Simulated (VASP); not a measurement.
# KNbO₃: forms and broadenings of the independent-particle spectrum

KNbO₃, Pm-3m (no. 221), 5 atoms in the cell. PBE, independent-particle dielectric function; PAW potentials Nb_sv, K_sv, O (PBE set).

## Input

INCAR.step1:
```
SYSTEM = KNbO3
PREC = Accurate
ENCUT = 460
ISMEAR = 0
SIGMA = 0.02
EDIFF = 1E-8
LASPH = .True.
KPAR = 4
LWAVE = .False.
LCHARG = .False.
LEPSILON = .True.
```

INCAR.step2, as INCAR.step1 but for:
```
- LWAVE = .False.
- LEPSILON = .True.
+ LWAVE = .True.
+ NBANDS = 76
```

INCAR.step3:
```
SYSTEM = KNbO3
PREC = Accurate
ENCUT = 460
ISMEAR = 0
SIGMA = 0.02
EDIFF = 1E-7
LASPH = .True.
KPAR = 4
LWAVE = .False.
LCHARG = .False.
LOPTICS = .True.
NBANDS = 76
NEDOS = 2000
CSHIFT = 0.1
ALGO = None
NELM = 1
ISTART = 1
```

INCAR.step4, as INCAR.step3 but for:
```
+ LNABLA = .True.
```

INCAR.step5, as INCAR.step4 but for:
```
- LNABLA = .True.
+ LPEAD = .True.
+ IPEAD = 1
```

INCAR.step6, as INCAR.step5 but for:
```
- IPEAD = 1
+ IPEAD = 2
```

INCAR.step7 changes the same tag again: IPEAD = 4.

INCAR.step8, as INCAR.step7 but for:
```
- CSHIFT = 0.1
- LPEAD = .True.
- IPEAD = 4
+ CSHIFT = 0.03
```

INCAR.step9, as INCAR.step8 but for:
```
- CSHIFT = 0.03
+ CSHIFT = 0.5
```

INCAR.step10 changes the same tag again: CSHIFT = 0.2.

INCAR.step11, as INCAR.step10 but for:
```
- ISMEAR = 0
- CSHIFT = 0.2
+ ISMEAR = -5
+ CSHIFT = 0.1
```

INCAR.step12, as INCAR.step11 but for:
```
- ISMEAR = -5
- SIGMA = 0.02
+ ISMEAR = 0
+ SIGMA = 0.2
```

INCAR.step13, as INCAR.step12 but for:
```
- SIGMA = 0.2
+ SIGMA = 0.02
+ OMEGAMAX = 12
```

INCAR.step14, as INCAR.step13 but for:
```
- OMEGAMAX = 12
+ OMEGAMAX = 60
```

KPOINTS:
```
k-points
0
Gamma
  8 8 8
```

POSCAR:
```
KNbO3
1.0
    4.0291827800      0.0000000000      0.0000000000
    0.0000000000      4.0291827800      0.0000000000
    0.0000000000      0.0000000000      4.0291827800
Nb K O
1 1 3
Direct
    0.5000000000      0.5000000000      0.5000000000
    0.0000000000      0.0000000000      0.0000000000
    0.5000000000      0.5000000000      0.0000000000
    0.5000000000      0.0000000000      0.5000000000
    0.0000000000      0.5000000000      0.5000000000
```

Commands (each step's output is kept before the next begins):
```
cat potpaw_PBE.64/Nb_sv/POTCAR potpaw_PBE.64/K_sv/POTCAR potpaw_PBE.64/O/POTCAR > POTCAR
cp INCAR.step1 INCAR
mpirun -np 4 vasp_std > vasp.out
rm WAVECAR CHG
cp INCAR.step2 INCAR
mpirun -np 4 vasp_std > vasp.out
cp INCAR.step3 INCAR
mpirun -np 4 vasp_std > vasp.out
cp INCAR.step4 INCAR
mpirun -np 4 vasp_std > vasp.out
cp INCAR.step5 INCAR
mpirun -np 4 vasp_std > vasp.out
cp INCAR.step6 INCAR
mpirun -np 4 vasp_std > vasp.out
cp INCAR.step7 INCAR
mpirun -np 4 vasp_std > vasp.out
cp INCAR.step8 INCAR
mpirun -np 4 vasp_std > vasp.out
cp INCAR.step9 INCAR
mpirun -np 4 vasp_std > vasp.out
cp INCAR.step10 INCAR
mpirun -np 4 vasp_std > vasp.out
cp INCAR.step11 INCAR
mpirun -np 4 vasp_std > vasp.out
cp INCAR.step12 INCAR
mpirun -np 4 vasp_std > vasp.out
cp INCAR.step13 INCAR
mpirun -np 4 vasp_std > vasp.out
cp INCAR.step14 INCAR
mpirun -np 4 vasp_std > vasp.out
```

## Result

- Direct gap on the mesh (eV): 2.17
- Gap on the mesh (eV): 1.51
- Bands: 76

One ground state, settings moved in the last step alone:

| Settings | ε at zero frequency | Mean energy of the absorption, weighted by Im ε (eV) | Time (s) |
|---|---|---|---|
| longitudinal form, CSHIFT 0.1 | 6.61 | 8.47 | 8 |
| transversal form (LNABLA) | 6.17 | 8.56 | 6 |
| finite differences (LPEAD), order 1 | 6.28 | 8.65 | 10 |
| finite differences (LPEAD), order 2 | 6.54 | 8.51 | 15 |
| finite differences (LPEAD), order 4 | 6.58 | 8.49 | 18 |
| CSHIFT 0.5 | 6.54 | 8.68 | 7 |
| CSHIFT 0.2 | 6.60 | 8.52 | 6 |
| tetrahedron method | 6.44 | 8.57 | 6 |
| SIGMA 0.2 | 6.62 | 8.47 | 7 |
| OMEGAMAX 12, which cuts the spectrum short | 5.68 | – | 7 |
| OMEGAMAX 60 | 6.61 | 8.47 | 8 |

The mean energy covers the spectrum up to 20 eV.

On the same mesh, density-functional perturbation theory with local fields gives ε = 6.52.

VASP 6.6.1 took 841 s on 4 cores (Intel Xeon Platinum 8259CL @ 2.50GHz (Skylake/Cascade Lake)), a shared host.
